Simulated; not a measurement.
ZrN, space group P-3m1, a conversion between chain and input file

Program: the program's Python interface.

Run as a notebook:

```python
from pathlib import Path

import dft as az
import numpy as np
```

```python
vectors = np.array([
    [3.2090215, 0.0, 0.0],
    [-1.60451075, 2.77909414, 0.0],
    [0.0, 0.0, 5.516919],
])
crystal = (
    az.Lattice.of(vectors)
    .atom('Zr', (2 / 3, 1 / 3, 0.74527))
    .atom('Zr', (1 / 3, 2 / 3, 0.25473))
    .atom('N', (0.0, 0.0, 0.0))
    .atom('N', (0.0, 0.0, 0.5))
)
```

```python
job = (
    crystal.calculation()
    .functional('pbesol')
    .kpoints(density=4.1)
    .occupations('fermi_dirac', width=0.1)
    .optics(broadening_width=0.1)
)
Path('written.yaml').write_text(job.to_yaml())
back = az.Calculation.from_yaml('written.yaml')
print(back.to_python())
print('same input:', back.to_yaml() == job.to_yaml())
```

    (
        az.Lattice.of(((3.2090215, 0.0, 0.0), (-1.60451075, 2.77909414, 0.0), (0.0, 0.0, 5.516919)))
        .atom("Zr", (0.6666666666666666, 0.3333333333333333, 0.74527))
        .atom("Zr", (0.3333333333333333, 0.6666666666666666, 0.25473))
        .atom("N", (0.0, 0.0, 0.0))
        .atom("N", (0.0, 0.0, 0.5))
        .calculation()
        .kpoints(spacing=0.24390243902439027)
        .functional("pbesol")
        .occupations(method="fermi_dirac", width=0.1)
        .optics(broadening_width=0.1)
    )
    
    same input: True

`written.yaml`, as written:
```yaml
crystal:
  lattice:
    - [3.2090215, 0.0, 0.0]
    - [-1.60451075, 2.77909414, 0.0]
    - [0.0, 0.0, 5.516919]
  atoms:
    - { symbol: Zr, position: [0.6666666666666666, 0.3333333333333333, 0.74527] }
    - { symbol: Zr, position: [0.3333333333333333, 0.6666666666666666, 0.25473] }
    - { symbol: "N", position: [0.0, 0.0, 0.0] }
    - { symbol: "N", position: [0.0, 0.0, 0.5] }
kpoints:
  mp_grid:
    kspacing: 0.24390243902439027
hamiltonian:
  xc: pbesol
scf:
  occupations:
    method: fermi_dirac
    width: 0.1
output:
  optics:
    sigma: 0.1
```

The input is only written out: it wasn't run, and its settings aren't tested. The structure comes from a database and needn't be a stable phase.

Cost: the run behind this (4 atoms in its input) needed 0.6 s of wall time on one thread of Arm Neoverse V1. The host was shared with other jobs. The program was a development build.
